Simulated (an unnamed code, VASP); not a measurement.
## Cross-check of TiO2 (Anatase) between VASP and the unnamed code

One calculation is typed for both programs; each brings its own data sets. How far apart do they land? The cell is taken from a series of runs on this material, whose earlier steps may have relaxed, scaled, displaced or heated it; both programs get it as it stands.

Method: plane waves, with VASP 6.6.1 beside it; PBEsol and r2SCAN, in the unnamed code.

### 1. The starting structure

Symmetry: I4_1/amd, No. 141, tetragonal system. The conventional cell has a = 3.784 Å, b = 3.784 Å, c = 9.515 Å, α = 90.00°, β = 90.00°, γ = 90.00°. Nearest to Ti lie 6 O at 1.93 to 1.98 Å. Nearest to O lie 3 Ti at 1.93 to 1.98 Å. Farther neighbours and most contacts between anions are not listed.

### 2. The unnamed code: single point, PBEsol

The unnamed code runs on its default PAW (the set named soft_2) files.

With cell and atoms fixed, the geometry can't cause a difference; cores, projectors, grids and the points listed under the comparison can.

input.yaml reads:

```yaml
crystal:
  lattice:
    - [-1.8921, 1.8921, 4.7573]
    - [1.8921, -1.8921, 4.7573]
    - [1.8921, 1.8921, -4.7573]
  atoms:
    - { symbol: Ti, position: [0.75, 0.25, 0.5] }
    - { symbol: Ti, position: [0.0, 0.0, 0.0] }
    - { symbol: O, position: [0.7919, 0.7919, 0.0] }
    - { symbol: O, position: [0.5419, 0.0419, 0.5] }
    - { symbol: O, position: [0.9581, 0.4581, 0.5] }
    - { symbol: O, position: [0.2081, 0.2081, 0.0] }
kpoints:
  mp_grid: { grid: [8, 8, 8] }
scf:
  occupations: { method: fixed }
hamiltonian:
  xc: pbesol
  pseudopotentials: { kind: paw }
output:
  optics:
    e_range: [0, 20]
    de: 0.05
    sigma: 0.1
    nscf_kmesh: { grid: [10, 10, 10] }
    bands: { spectra_wanted_up_to: 20 }
```

Started as:

```
$ dft run input.yaml --threads 4 --pin off --max-ram 8192MiB --backend cpu --events-out ev --progress --plain --runs-dir out
```

Numbers of over 12 decimals in the logs are rounded to 6 here.

What it wrote:

```text
basis.fft_grid_basis auto: the FFT boxes are laid along the combinations [[1, 0, 1], [0, 1, 1], [0, 0, 1]] of the cell's own vectors, 3.784, 3.784 and 5.458 Å long. The dense box has 27×27×40 points. Along the cell's own vectors, as sized, it would have 40×40×40, 2.19 times as many. Of the 16 symmetry operations that the crystal satisfies within crystal.symmetry.tolerance (time reversal apart; of a slab, those that k [...]
Engine: dft, x86_64-unknown-linux-gnu
Pseudopotentials: kind: paw
Pseudopotential: Ti, paw, valence charge 12, recommended cutoff 420 eV (normal), Ti.paw
Pseudopotential: O, paw, valence charge 6, recommended cutoff 420 eV (normal), O.paw
Functional definition: PBEsol
  exchange = pbesol_x
  correlation = pbesol_c
Crystal: 6 atoms, lattice volume = 68.125 Å³
Basis set: ecut = 420 eV, 1315 PW (Γ), FFT grids on a1+a3, a2+a3, a3
Bands: 30, of which v1, the nominal top of the filled ones, is band 24 counted from 1 (23 counted from 0)
Symmetry: 16 space group operations
Space group: I41/amd (ITA 141), of the structure as read, at distance tolerance 4.1e-5 Å
k-points: 59 of 512
Non-local potential: Ti, projectors of the file, l = 0: 3, l = 1: 2, l = 2: 3, l = 3: 1
Non-local potential: O, projectors of the file, l = 0: 2, l = 1: 2, l = 2: 1
PAW form: soft (Blöchl's): semilocal exchange-correlation on the pseudo side does not see the compensation charge
PAW frozen core: Ti, regenerated for the run's functional, and the local potential with it (the file was generated under x = pbe(κ = 0.804, μ = 0.219515), c = pbe(β = 0.066725))
PAW frozen core: O, regenerated for the run's functional, and the local potential with it (the file was generated under x = pbe(κ = 0.804, μ = 0.219515), c = pbe(β = 0.066725))
PAW one-centre angular grid: Ti, 590 points (default); XC on 64 Gauss nodes
PAW one-centre angular grid: O, 110 points (default); XC on 64 Gauss nodes
Initial density: superposition of atomic densities (neutral atoms: chi_scale 0, normalization atom), corrected by the library's trained network
Initial wavefunctions: pseudopotential atomic-orbital guess
Functional: x = pbesol(κ = 0.804, μ = 0.123457), c = pbesol(β = 0.046)
SCF iter   1: F=—  HF=-7199.762787 eV  |F-HF|=—  |Δ(HF+E_count)|=         —  Δρ=1.61e-2  dr2=1.36e-1  ethr=1.77e-3  ⟨swp⟩=3.7  Hψ=6571  notcnv=0  defer=131
preconditioner: auto → none  [insulator: Δε(μ)=1.967 eV  Ē_g=9.556 eV  n_scr=14 (ndim 8)  ℏωp=25.4 eV  f_vac=0.102  ε∞_Penn≈8.1]
SCF iter   2: F=—  HF=-7199.767485 eV  |F-HF|=—  |Δ(HF+E_count)|=   4.70e-3  Δρ=1.67e-2  dr2=1.87e-1  ethr=2.82e-4  ⟨swp⟩=2.0  Hψ=3312  notcnv=0  defer=218
SCF iter   3: F=—  HF=-7199.731367 eV  |F-HF|=—  |Δ(HF+E_count)|=   3.61e-2  Δρ=2.25e-3  dr2=1.92e-3  ethr=2.82e-4  ⟨swp⟩=2.0  Hψ=2530  notcnv=0  defer=209
SCF iter   4: F=—  HF=-7199.731341 eV  |F-HF|=—  |Δ(HF+E_count)|=   2.64e-5  Δρ=6.90e-4  dr2=9.60e-5  ethr=4.01e-6  ⟨swp⟩=2.1  Hψ=2950  notcnv=0  defer=236
SCF iter   5: F=—  HF=-7199.731436 eV  |F-HF|=—  |Δ(HF+E_count)|=   9.54e-5  Δρ=1.49e-4  dr2=1.50e-5  ethr=2.00e-7  ⟨swp⟩=2.2  Hψ=2498  notcnv=0  defer=109
SCF iter   6: F=—  HF=-7199.731434 eV  |F-HF|=—  |Δ(HF+E_count)|=   2.24e-6  Δρ=1.69e-5  dr2=7.06e-8  ethr=3.12e-8  ⟨swp⟩=2.4  Hψ=2802  notcnv=0  defer=97
SCF iter   7: F=—  HF=-7199.731434 eV  |F-HF|=—  |Δ(HF+E_count)|=   1.38e-7  Δρ=1.99e-6  dr2=1.17e-9  ethr=1.47e-10  ⟨swp⟩=2.0  Hψ=2793  notcnv=0  defer=97
SCF iter   8: F=—  HF=-7199.731434 eV  |F-HF|=—  |Δ(HF+E_count)|=  9.71e-10  Δρ=4.85e-7  dr2=1.33e-10  ethr=2.43e-12  ⟨swp⟩=2.0  Hψ=2677  notcnv=0  defer=97
SCF iter   9: F=-7199.731434 eV  HF=-7199.731434 eV  |F-HF|=2.73e-12  |Δ(HF+E_count)|=  2.82e-11  Δρ=5.67e-8  dr2=2.55e-12  ethr=1.00e-12  ⟨swp⟩=7.7  Hψ=7060  notcnv=0
SCF 1 converged in 9 iterations: F = -7199.731434 eV  dr2 = 2.55e-12
  greatest PAW one-centre occupation: 0.999 electrons in one spin orbital (limit 2), on the Ti atom at site 1 (counted from 0), in its partial waves of l = 0
NSCF: frozen V_eff on 102 k-points
NSCF: frozen V_eff on 1 k-points
[...]
output.optics: what the bands over the 59 summed would add to eps1, eps2 and the energy-loss function is held between a lower and an upper bound (8 Lanczos steps). eps1, eps2 and their loss function (loss_summed_bands) are given on every row as the summed bands alone make them. Along an axis, on a row where the two bounds hold the loss function to about 1 % of the greater of itself and 0.5 % of |1/eps|, its cell (loss_completed) is given, with the completed eps1 and eps2 that it is formed of (a cell that is left empty reads nan in the table and null in the record). The two bounds hold it so along every axis on all 401 rows up to 20.000 eV. [rest of the remark cut]
SCF converged after 9 iterations
Free energy (F): -7199.731434 eV
Harris-Foulkes:  -7199.731434 eV  (|F-HF|=2.73e-12)
Internal energy: -7199.731434 eV  (E = F + TS)
E sigma→0 (E₀):  -7199.731434 eV
Fermi energy:    7.171241 eV
--- Per-component energies (eV) ---
  E_band       = -458.151724
  E_kinetic    = 1244.347602
  E_local      = -3565.673636  (includes V_loc(G=0)·N_el)
  E_nonlocal   = 200.254569
  E_hartree    = 1378.783242
  E_xc         = -486.798583
  E_vxc        = -619.611997  (∫ρ·V_xc dr)
  E_paw        = -2648.878995  (= ΣΔE_a)
  E_vpaw       = -475.044672  (= ΣTr[D̂ρ^β])
  E_aug_tail   = 0.010000  (compensation charges beyond the density's cutoff)
  E_ewald      = -3322.195552
  E_core_change = 0.419920  (= ΣΔE_core)
  E_smearing   = -0.000000  (= −TS)
  E_closure    = 0.000000  (closes the sum)
  Σ components = -7199.731434   (vs F -7199.731434, Δ=0.00e0)
--- Band table (eV; the first three rows and the last of 59) ---
  k-point 0: bands = [... 20 lower, 6.4517, 6.4517, 6.7333, 6.7333, 9.2886, 10.0536, 11.2033, 11.2033, ... 2 higher]
  k-point 1: bands = [... 20 lower, 6.1163, 6.1232, 6.4968, 6.9043, 9.9190, 10.1339, 10.6495, 10.9886, ... 2 higher]
  k-point 2: bands = [... 20 lower, 5.3656, 6.2342, 6.6087, 6.9578, 10.1814, 10.3417, 10.7180, 10.9556, ... 2 higher]
  k-point 58: bands = [... 20 lower, 5.9422, 5.9422, 7.0900, 7.0900, 9.6571, 9.6571, 10.9876, 10.9876, ... 2 higher]
```

Elapsed: 65 s, on 4 threads of AMD EPYC 7R43 (Zen 3), shared host; peak memory 1.9 GiB.

### 3. VASP: single point, PBEsol

The same cell, functional and mesh now go to VASP, with its own data sets.

Lines of VASP's logs that name or quote its potential files are left out.

INCAR reads:

```
SYSTEM = TiO2
PREC = Accurate
ENCUT = 520
EDIFF = 1E-06
NELM = 120
ISMEAR = 0
SIGMA = 0.01
LREAL = .FALSE.
ALGO = Normal
GGA = PS
NBANDS = 30
LASPH = .TRUE.
LORBIT = 11
LWAVE = .FALSE.
LCHARG = .FALSE.
ISIF = 2
GGA_COMPAT = .FALSE.
EFERMI = MIDGAP
KPAR = 2
```

POSCAR reads:

```
TiO2
1.0
   -1.8921000000      1.8921000000      4.7573000000
    1.8921000000     -1.8921000000      4.7573000000
    1.8921000000      1.8921000000     -4.7573000000
Ti O
2 4
Direct
    0.7500000000      0.2500000000      0.5000000000
    0.0000000000      0.0000000000      0.0000000000
    0.7919000000      0.7919000000      0.0000000000
    0.5419000000      0.0419000000      0.5000000000
    0.9581000000      0.4581000000      0.5000000000
    0.2081000000      0.2081000000      0.0000000000
```

KPOINTS reads:

```
Automatic mesh
0
Gamma
8 8 8
0 0 0
```

The projector-augmented-wave data sets are Ti_sv and O (PBE family, release 64).

Started as:

```
$ mpirun -np 2 vasp_std
```

What it wrote:

```text
[banner, memory and clock lines left out]
running    2 mpi-ranks, on    1 nodes
 distrk:  each k-point on    1 cores,    2 groups
 distr:  one band on    1 cores,    1 groups

 POSCAR found type information on POSCAR TiO
 POSCAR found :  2 types and       6 ions
|                                                                             |
|               ----> ADVICE to this user running VASP <----                  |
|                                                                             |
|     You enforced a specific xc type in the INCAR file but a different       |
|     [... a line on the potential file left out ...]
|     I HOPE YOU KNOW WHAT YOU ARE DOING!                                     |
|                                                                             |

 LDA part: xc-table for (Slater+PW92), standard interpolation
 POSCAR, INCAR and KPOINTS ok, starting setup
 FFT: planning ... GRIDC
 FFT: planning ... GRID_SOFT
 FFT: planning ... GRID
 WAVECAR not read
 entering main loop
       N       E                     dE             d eps       ncg     rms          rms(c)
DAV:   1     0.673088162233E+03    0.67309E+03   -0.24693E+04  3540   0.186E+03
DAV:   2     0.384956137473E+02   -0.63459E+03   -0.60419E+03  3874   0.550E+02
DAV:   3    -0.672257607222E+02   -0.10572E+03   -0.10337E+03  5212   0.205E+02
DAV:   4    -0.722772500083E+02   -0.50515E+01   -0.50447E+01  5086   0.455E+01
DAV:   5    -0.724878811596E+02   -0.21063E+00   -0.21057E+00  4866   0.746E+00    0.321E+01
DAV:   6    -0.566731092124E+02    0.15815E+02   -0.97281E+01  4604   0.963E+01    0.116E+01
DAV:   7    -0.563903136067E+02    0.28280E+00   -0.14209E+01  4598   0.308E+01    0.865E+00
DAV:   8    -0.563782791398E+02    0.12034E-01   -0.33550E+00  4184   0.187E+01    0.398E+00
DAV:   9    -0.562120289775E+02    0.16625E+00   -0.10270E+00  4314   0.972E+00    0.103E+00
DAV:  10    -0.562230233266E+02   -0.10994E-01   -0.11267E-01  4236   0.255E+00    0.565E-01
DAV:  11    -0.562171829474E+02    0.58404E-02   -0.32035E-02  4108   0.113E+00    0.876E-02
DAV:  12    -0.562174208985E+02   -0.23795E-03   -0.25197E-03  3984   0.538E-01    0.154E-01
DAV:  13    -0.562172449962E+02    0.17590E-03   -0.50602E-04  4192   0.236E-01    0.397E-02
DAV:  14    -0.562172418542E+02    0.31420E-05   -0.10668E-04  4960   0.957E-02    0.131E-02
DAV:  15    -0.562172423584E+02   -0.50425E-06   -0.15578E-05  4740   0.379E-02    0.599E-03
DAV:  16    -0.562172423003E+02    0.58186E-07   -0.67245E-07  2046   0.911E-03
   1 F= -.56217242E+02 E0= -.56217242E+02  d E =0.000000E+00
```

Parts of OUTCAR (step 3):

```text
ion  position               nearest neighbor table
   1  0.750  0.250  0.500-   3 1.93   6 1.93   3 1.93   6 1.93   5 1.98   4 1.98
   2  0.000  0.000  0.000-   4 1.93   5 1.93   4 1.93   5 1.93   3 1.98   6 1.98
   3  0.792  0.792  0.000-   1 1.93   1 1.93   2 1.98
   4  0.542  0.042  0.500-   2 1.93   2 1.93   1 1.98
   5  0.958  0.458  0.500-   2 1.93   2 1.93   1 1.98
   6  0.208  0.208  0.000-   1 1.93   1 1.93   2 1.98

  LATTYP: Found a body centered tetragonal cell.
 ALAT       =     3.7842000000
 C/A-ratio  =     2.5142962846

 Subroutine GETGRP returns: Found 16 space group operations
 (whereof  8 operations were pure point group operations)

The static configuration has the point symmetry D_2d.
 The point group associated with its full space group is D_4h.

 Found     59 irreducible k-points:

   k-points           NKPTS =     59   k-points in BZ     NKDIM =     59   number of bands    NBANDS=     30

   dimension x,y,z NGX =    42 NGY =   42 NGZ =   42
   dimension x,y,z NGXF=    84 NGYF=   84 NGZF=   84

   ENCUT  =  520.0 eV  38.22 Ry    6.18 a.u.  10.15 10.15 10.15*2*pi/ulx,y,z

   NELECT =      48.0000    total number of electrons

 k-points in reciprocal lattice and weights: Automatic mesh
   0.00000000  0.00000000  0.00000000       0.002
   0.12500000  0.00000000  0.00000000       0.016
   0.25000000  0.00000000  0.00000000       0.016
   0.37500000  0.00000000 -0.00000000       0.016
   0.50000000  0.00000000  0.00000000       0.008
   0.12500000  0.12500000  0.00000000       0.016
   0.25000000  0.12500000 -0.00000000       0.031
   0.37500000  0.12500000  0.00000000       0.031
   0.50000000  0.12500000 -0.00000000       0.031
[...]
-0.37500000 -0.37500000  0.37500000       0.004
   0.50000000  0.50000000  0.50000000       0.002

 average (electrostatic) potential at core
       1 -76.9217       2 -76.9217       3 -70.3008       4 -70.3008       5 -70.3008
       6 -70.3008

 E-fermi :   4.2908

 k-point     1 :       0.0000    0.0000    0.0000
  band No.  band energies     occupation
    ...
     20       2.5110      2.00000
     21       2.5163      2.00000
     22       2.5163      2.00000
     23       2.8042      2.00000
     24       2.8042      2.00000
     25       5.3376      0.00000
     26       6.1013      0.00000
     27       7.2500      0.00000
     28       7.2500      0.00000
     29       7.2844      0.00000
    ...

 k-point     2 :       0.1250    0.0000    0.0000
  band No.  band energies     occupation
    ...
     20       2.1579      2.00000
     21       2.4015      2.00000
     22       2.5100      2.00000
     23       2.5970      2.00000
     24       2.8248      2.00000
     25       5.7011      0.00000
     26       6.1616      0.00000
     27       6.8622      0.00000
     28       7.0379      0.00000
     29       7.2060      0.00000
    ...

 k-point     3 :       0.2500    0.0000    0.0000
  band No.  band energies     occupation
    ...
     20       1.5801      2.00000
     21       1.9067      2.00000
     22       2.4732      2.00000
     23       2.4977      2.00000
     24       2.7604      2.00000
     25       6.2129      0.00000
     26       6.4899      0.00000
     27       6.5845      0.00000
     28       6.8666      0.00000
     29       7.1397      0.00000
    ...

  Total       -0.2921071     -0.2921071      0.1322675      0.0000000      0.0000000      0.0000000
  in kB       -6.8697990     -6.8697990      3.1106773      0.0000000      0.0000000      0.0000000
  external PRESSURE =      -3.5429736 kB  Pullay stress =       0.0000000 kB

  energy-cutoff  :      520.00
  volume of cell :       68.13
      direct lattice vectors                 reciprocal lattice vectors
    -1.892100000  1.892100000  4.757300000     0.000000000  0.264256646  0.105101633
     1.892100000 -1.892100000  4.757300000     0.264256646  0.000000000  0.105101633
     1.892100000  1.892100000 -4.757300000     0.264256646  0.264256646  0.000000000

 POSITION                                       TOTAL-FORCE (eV/Angst)
 -----------------------------------------------------------------------------------
      0.00000      1.89210      2.37865        -0.000000     -0.000000      0.000000
      0.00000      0.00000      0.00000        -0.000000     -0.000000      0.000000
      0.00000      0.00000      7.53461        -0.000000      0.000000     -0.012180
      0.00000      1.89210      0.39866         0.000000     -0.000000     -0.012180
      0.00000      1.89210      4.35864         0.000000     -0.000000      0.012180
      0.00000      0.00000      1.97999        -0.000000      0.000000      0.012180
 -----------------------------------------------------------------------------------
    total drift:                                0.000000      0.000000      0.000000

  FREE ENERGIE OF THE ION-ELECTRON SYSTEM (eV)
  ---------------------------------------------------
  free  energy   TOTEN  =       -56.2172423003 eV

  energy  without entropy=      -56.2172423003  energy(sigma->0) =      -56.21724230

 total charge
# of ion       s       p       d       tot
------------------------------------------
    1        2.228   6.306   1.766  10.301
    2        2.228   6.306   1.766  10.301
    3        1.567   3.487   0.000   5.055
    4        1.567   3.487   0.000   5.055
    5        1.567   3.487   0.000   5.055
    6        1.567   3.487   0.000   5.055
--------------------------------------------------
tot         10.726  26.563   3.532  40.820

[... 3 further parts left out ...]
```

This run has no spin polarisation, so a moment on Ti, if there is one, isn't seen.

### 4. Differences

Known differences besides the potentials themselves: fixed occupations in the unnamed code, narrow Gaussian smearing in VASP; the cutoff is 420 eV in the unnamed code and 520 eV in VASP; the unnamed code makes its cores anew for this functional, VASP keeps those of its PBE data sets. Total energies have different zeros and are not compared.

Compared:

```tsv
quantity	unnamed code	VASP	difference
gap on the k mesh (eV)	2.117	2.094	+0.024
```

A gap on the mesh is an upper bound, since the band edges may lie between its points.

(Continued in part 2 of 2.)

[Lines on the potential files, build, host, timing and source positions are cut from VASP's logs without a mark.]

[Logs are printed without paths, hosts, clocks, repeated set-up lines and the standing remarks that a program may print on its own settings, such as how far it seeks lower states.]

[Hosts, paths, dates, database ids (printed as entryN), source tags and the programs' standing remarks are cut or masked in the printed files.]

[VASP runs that did not converge can be left out without a line of their own.]
